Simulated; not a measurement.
## BAs: stiffness from a series of strains

```xyz
2
Lattice="0.0000 2.3885 2.3885 2.3885 0.0000 2.3885 2.3885 2.3885 0.0000" Properties=species:S:1:pos:R:3 pbc="T T T"
B     0.0000    0.0000    0.0000
As    3.5827    3.5827    3.5827
```

Atoms are numbered in the order listed.

The cell comes from COD entry 9008833, which wasn't checked; take it as a given geometry.

All numbers below come from DFT, LDA, all-electron LAPW, scalar-relativistic.

Numerical set-up: a Γ-centred 15×15×15 k mesh, Fermi–Dirac smearing of 0.03 eV, basis error target 0.25 meV/atom, no spin polarisation.

The strain is applied along the Cartesian axes of the cell as listed (γ is the engineering shear, twice εxy = εyz = εzx). Fractional coordinates are held (clamped ions).

σ is the change of stress from the unstrained cell, whose pressure is -3.92 GPa (positive in compression); in σ tension is positive, so slopes are stress–strain coefficients at that pressure.

Only quantities that a quadratic follows smoothly over the whole series are listed; rougher ones are left out.

| γ | σxy (GPa) |
| --- | --- |
| -0.0300 | -5.17 |
| -0.0200 | -3.38 |
| -0.0100 | -1.66 |
| 0.0000 | 0.00 |
| 0.0100 | 1.61 |
| 0.0300 | 4.67 |

Question: Fit the series and read off the stiffness at zero strain.

Answer: Least-squares fits y = p0 + p1 x + p2 x² to the rows give σxy (GPa): p1 = 164, p2 = -280. So C44 (clamped ions) = 164 GPa.

Question: One run, at γ = 0.0200, is withheld. Predict its row.

Answer: The fits give 3.17; the run gave 3.16.

Timing: 7 timed runs behind this (inputs of 2 atoms) took 22 to 97 s of wall time each (median 95 s), on one thread of Arm Neoverse V2 or Intel Xeon 6975P-C (Granite Rapids). Launch command: `dft run input.yaml --threads 1 --pin off --max-ram 3072MiB --backend cpu --events-out ev --progress --plain --runs-dir out`. The hosts were shared, and the program was a development build.
